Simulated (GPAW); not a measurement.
The system is ZrTiN2.

```xyz
4
Lattice="3.1587 0.0000 0.0000 0.0000 3.1587 0.0000 0.0000 0.0000 4.4597" Properties=species:S:1:pos:R:3 pbc="T T T"
Zr    0.0000    0.0000    0.0000
Ti    1.5794    1.5794    2.2298
N     1.5794    1.5794    0.0000
N     0.0000    0.0000    2.2298
```

The cell comes from a database or a generator and needn't be the stable form of this composition.

| Item | Value |
| --- | --- |
| Program | GPAW 26.7.0 |
| Task | relaxation of cell and atoms |
| Functional | PBEsol |
| Potentials or basis | PAW data sets generated in the run's folder for this functional |
| Cutoff | 800 eV |
| Basis | pw |
| k mesh | 6 × 6 × 5 |
| Occupations | fermi-dirac, width 0.05 eV |
| Spin | no spin polarisation |

At the start: pressure -11.3 GPa; volume 11.12 Å³/atom.

Task: Where does the relaxation end?

Result: Over 6 steps the energy falls by 16.3 meV/atom and the volume is 10.65 Å³/atom (-4.3 %); space group P4/mmm (No. 123, to 0.05 Å).

The path:
```
step  energy change (eV)  largest force (eV/Å)  pressure (GPa)  volume (Å³)
   1              0.0000                0.0000          -11.25        44.50
   2             -0.0230                0.0000           -9.30        44.13
   3             -0.0639                0.0000            0.70        42.46
   4             -0.0646                0.0000            0.09        42.55
   5             -0.0648                0.0000           -0.02        42.57
   6             -0.0652                0.0000           -0.14        42.59
```

Final structure:
```cif
data_structure
_symmetry_space_group_name_H-M 'P 1'
_symmetry_Int_Tables_number 1
_cell_length_a 3.1214
_cell_length_b 3.1214
_cell_length_c 4.3711
_cell_angle_alpha 90.000
_cell_angle_beta 90.000
_cell_angle_gamma 90.000
_cell_volume 42.59
loop_
_atom_site_label
_atom_site_type_symbol
_atom_site_fract_x
_atom_site_fract_y
_atom_site_fract_z
_atom_site_occupancy
Zr1 Zr 0.00000 0.00000 0.00000 1
Ti1 Ti 0.50000 0.50000 0.50000 1
N1 N 0.50000 0.50000 0.00000 1
N2 N 0.00000 0.00000 0.50000 1
```

Caveat: the real-space grid changes only in steps as the cell moves.

Time and hardware: the PBEsol cell relaxation behind this (4 atoms in its input) took 3.2 min (wall time) on one thread of Intel Xeon Platinum 8488C (Sapphire Rapids). The host was shared with other jobs.
